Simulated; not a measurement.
## SrPd2: checking dH/dP = V

The calculation used an electronic-structure code, DFT r2SCAN, scalar-relativistic, plane waves, PAW. Settings: 500 eV cutoff, 8×8×8 k-mesh, Gaussian smearing of 0.10 eV, no spin polarisation.

Starting point, cell and atoms relaxed:

```
CELL_PARAMETERS angstrom
0.00000 3.92864 3.92864
3.92864 0.00000 3.92864
3.92864 3.92864 0.00000
ATOMIC_POSITIONS crystal
Sr 0.50000 0.50000 0.50000
Sr 0.75000 0.75000 0.75000
Pd 0.12500 0.12500 0.12500
Pd 0.62500 0.12500 0.12500
Pd 0.12500 0.12500 0.62500
Pd 0.12500 0.62500 0.12500
```

Cell and atoms were relaxed at each target pressure within the start's symmetry (Fd-3m), at zero temperature; other phases can be more stable under pressure. H = E + PV with P the target; E is the free energy at the smearing used, whose derivative the pressure is, per atom and counted from zero pressure. The mesh named is that at zero pressure; some other pressures ran on another.

| P (GPa) | V (Å³/atom) | E − E0 (meV) | H − H0 (meV) |
| --- | --- | --- | --- |
| 0 | 20.212 | 0.0 | 0.0 |
| 3 | 19.597 | 5.6 | 372.5 |
| 8 | 18.773 | 33.3 | 970.7 |
| 15 | 17.879 | 96.6 | 1770.5 |
| 30 | 16.513 | 284.1 | 3376.1 |
| 60 | 14.810 | 748.8 | 6295.0 |

**Question.** Thermodynamics gives dH/dP = V along a relaxed path. Integrate V over P by the trapezoid rule and compare with the computed enthalpies.

**Answer.** With 1 eV/Å³ = 160.22 GPa, each step adds the mean volume times ΔP / 160.22:
```
P (GPa)  ∫V dP (meV) H − H0 (meV) difference (meV)
      3        372.7         372.5               0.2
      8        971.4         970.7               0.7
     15       1772.1        1770.5               1.6
     30       3382.0        3376.1               5.9
     60       6314.6        6295.0              19.6
```

V(P) curves upward, so the trapezoid rule runs high; integrating a smooth curve through the same points (P as a polynomial of degree 4 in ln V) puts that excess at about 19.9 meV at 60 GPa, against the 19.6 meV found.

**Question.** At 60 GPa, how much of the enthalpy change is stored energy and how much is the PV term?

**Answer.** E rises by 749 meV/atom and PV is 60 × 14.810 / 160.22 = 5546 meV/atom, so PV makes 88 % of ΔH. So between rival structures at high pressure a small difference in volume can outweigh the difference in energy: 1 % of this volume is worth 55.5 meV/atom at this pressure.

**Question.** What bulk modulus do the lowest pressures give?

**Answer.** From the pressures that the runs reached, -3.00 GPa (20.956 Å³) and 3.00 GPa (19.597 Å³), B = −ΔP/Δln V = 6.00 / 0.0670 = 89 GPa, a mean over that range.

Cost: 7 of the runs behind this (inputs of 6 atoms) took 42 s to 1.9 min of wall time each (median 50 s), on one thread of Arm Neoverse V2 or Intel Xeon 6975P-C (Granite Rapids). Among them: r2SCAN cell relaxation, 1.9 min. Launch command: `dft run input.yaml --threads 1 --pin off --max-ram 2560MiB --backend cpu --events-out ev --progress --plain --runs-dir out`. The hosts were shared, and the program was a development build.
